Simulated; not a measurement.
The system is Ga2Cu.

```
Ga Cu
1.0
     2.83000    0.00000    0.00000
     0.00000    2.83000    0.00000
     0.00000    0.00000    5.83900
Ga Cu
2 1
Direct
  0.50000 0.50000 0.70500
  0.50000 0.50000 0.29500
  0.00000 0.00000 0.00000
```

| Item | Value |
| --- | --- |
| Program | unnamed code |
| Task | relaxation of cell and atoms |
| Functional | PBE |
| Dispersion | D3(BJ) |
| Potentials or basis | built-in PAW |
| Cutoff | 420 eV (not typed: the program's choice for these potentials) |
| k mesh | 9 × 9 × 5 |
| Occupations | fermi-dirac, width 0.05 eV |
| Spin | no spin polarisation |

At the start: volume 15.59 Å³/atom.

Question: How do energy, volume and symmetry change on relaxing?

Answer: It ends after 6 steps and the volume is 15.16 Å³/atom (-2.7 %); space group P4/mmm (No. 123, to 0.05 Å).

The path:
| step | energy change (eV) | largest force (eV/Å) | volume (Å³) |
| --- | --- | --- | --- |
| 1 | 0.0000 | 0.9325 | 46.76 |
| 2 | -0.0611 | 0.2890 | 45.62 |
| 3 | -0.0691 | 0.0042 | 45.36 |
| 4 | -0.0691 | 0.0010 | 45.46 |
| 5 | -0.0691 | 0.0005 | 45.49 |
| 6 | -0.0685 | 0.0006 | 45.49 |

Final structure:
```
CELL_PARAMETERS angstrom
2.81867 0.00000 0.00000
0.00000 2.81867 0.00000
0.00000 0.00000 5.72507
ATOMIC_POSITIONS crystal
Ga 0.50000 0.50000 0.71614
Ga 0.50000 0.50000 0.28386
Cu 0.00000 0.00000 0.00000
```

Caveat: the plane-wave basis is chosen anew once the cell has moved, so the energies of steps on either side of that aren't comparable; pairwise dispersion overbinds metals, which lowers pressure and volume.

Timing: the PBE+D3(BJ) cell relaxation behind this (3 atoms in its input) took 12 s of wall time on 2 threads of Arm Neoverse V1, with a peak memory of 0.37 GiB. Command: `dft run input.yaml --threads 2 --pin off --max-ram 5632MiB --backend cpu --events-out ev --progress --plain --runs-dir out`. The host was shared with other jobs. The program was a development build.
